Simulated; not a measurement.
Crystal: AgPt3.

```xyz
4
Lattice="3.9000 0.0000 0.0000 0.0000 3.9000 0.0000 0.0000 0.0000 3.9000" Properties=species:S:1:pos:R:3 pbc="T T T"
Pt    1.9500    1.9500    0.0000
Pt    1.9500    0.0000    1.9500
Pt    0.0000    1.9500    1.9500
Ag    0.0000    0.0000    0.0000
```

Base run:

```yaml
Program: an electronic-structure code
Functional: PBEsol
Potentials_or_basis: JTH PAW
Cutoff: 1380 eV
Density_cutoff: 5520 eV
k_mesh: 7 × 7 × 7
Occupations: fermi-dirac, width 0.05 eV
Spin: no spin polarisation
```

Its results: band gap on the k mesh none (metal or under the smearing width); pressure 9.0 GPa.

Question: The run is repeated on the same cell with these changes: potentials or basis from JTH PAW to built-in PAW; cutoff from 1380 eV to 420 eV; density cutoff from 5520 eV to 1680 eV; spin from no spin polarisation to spin-orbit coupling, no magnetisation; valence electrons from 41 to 73. What comes out?

Answer: Band gap on the k mesh none (metal or under the smearing width); pressure 7.9 GPa.

Caveats: the PAW data sets come from PBE, with cores solved anew for the run's functional, which leaves a small shift of forces and pressure (some runs).

Not every run made on this cell is shown here.

Wall time of the runs with 4 atoms in the input: PBEsol band structure, 17 s; PBEsol band structure with spin-orbit coupling, 68 s. They ran on 2 threads of Arm Neoverse V1. This isn't a like-for-like benchmark. The hosts were shared, so the times are rough. The program was a development build.
